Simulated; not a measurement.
# KH: short molecular dynamics at 1800 K

Level of theory: DFT PBE, scalar-relativistic, plane waves, PAW. Cutoff 420 eV, shifted (0.5, 0.5, 0.5 steps) 2×2×2 k-points, Fermi–Dirac smearing of 0.16 eV. The mesh is coarse. No spin polarisation.

16 atoms, starting at 1.06 times the perfect crystal's volume (space group Fm-3m, the cell as given, not relaxed at this level); constant energy, velocities drawn at 1800 K, fixed cell; 117 steps of 0.5 fs. The run is short and not equilibrated.

First frame:

```xyz
16
Lattice="5.8118 0.0000 5.8118 5.8118 5.8118 0.0000 0.0000 5.8118 5.8118" Properties=species:S:1:pos:R:3 pbc="T T T"
K     0.0000    0.0000    0.0000
K     2.9059    2.9059    0.0000
K     2.9059    0.0000    2.9059
K     5.8118    2.9059    2.9059
K     0.0000    2.9059    2.9059
K     2.9059    5.8118    2.9059
K     2.9059    2.9059    5.8118
K     5.8118    5.8118    5.8118
H     2.9059    2.9059    2.9059
H     5.8118    5.8118    2.9059
H     5.8118    2.9059    5.8118
H     8.7177    5.8118    5.8118
H     2.9059    5.8118    5.8118
H     5.8118    8.7177    5.8118
H     5.8118    5.8118    8.7177
H     8.7177    8.7177    8.7177
```

```yaml
Mean_temperature_over_the_second_half: 900 K
Mean_pressure_over_the_second_half_kinetic_part_included: 1.0 GPa
Mean_potential_energy_above_the_perfect_crystal_as_given_at_volume_ratio_1;_besides_heat_the_difference_comes_from_the_volume_6_%_larger;_its_own_run_had_another_smearing_without_effect_beside_its_gap: 113 meV/atom
Drift_of_the_conserved_energy_over_the_run: 0.049 meV/atom
Mean-square_drift_of_H_from_first_to_last_step_mean_shift_of_all_atoms_removed: 0.23 Å²
Mean-square_drift_of_K_from_first_to_last_step_mean_shift_of_all_atoms_removed: 0.26 Å²
```

Pair distribution functions g(r), second half of the run, up to half the cell's height:

```tsv
r (Å)	H-H	H-K	K-K
1.95	0.0	0.0	0.0
2.05	0.0	0.1	0.0
2.15	0.0	0.2	0.0
2.25	0.0	0.3	0.0
2.35	0.0	0.5	0.0
2.45	0.0	1.9	0.0
2.55	0.0	2.7	0.0
2.65	0.0	3.6	0.0
2.75	0.0	4.2	0.0
2.85	0.0	2.9	0.0
2.95	0.0	3.0	0.0
3.05	0.2	2.6	0.3
3.15	0.1	1.5	0.6
3.25	0.3	1.7	0.4
```

Along the run (potential energy from its first value; pressure with the kinetic part):

```csv
t (fs),T (K),ΔE_pot (meV/atom),P (GPa)
0.0,1800,0.0,0.3
2.0,1763,4.4,0.3
4.0,1660,17.0,0.4
6.0,1506,35.7,0.5
8.0,1330,57.0,0.6
10.0,1167,76.7,0.8
12.0,1050,91.0,0.9
14.0,994,97.7,1.0
16.0,996,97.4,1.0
18.0,1036,92.6,1.0
20.0,1093,85.7,0.9
22.0,1152,78.6,0.9
24.0,1202,72.5,0.8
26.0,1237,68.2,0.8
28.0,1252,66.4,0.7
30.0,1244,67.4,0.7
32.0,1214,71.1,0.7
34.0,1168,76.6,0.8
36.0,1116,83.0,0.9
38.0,1062,89.4,0.9
40.0,1010,95.8,1.0
42.0,950,103.0,1.1
44.0,876,112.0,1.1
46.0,793,122.1,1.2
48.0,722,130.7,1.2
50.0,682,135.6,1.1
52.0,667,137.3,1.1
54.0,663,137.9,1.0
56.0,665,137.6,1.0
58.0,682,135.6,1.0
```

Wall time of the runs with 16 atoms in the input: PBE single point, 1.1 s; PBE dynamics run, 77 s. They ran on 4 threads (processor not recorded). Launch command: `dft run input.yaml --threads 4 --pin off --max-ram 5120MiB --backend cpu --events-out ev --progress --plain --runs-dir out`. The times give a sense of scale, and aren't a controlled comparison. The program was a development build.
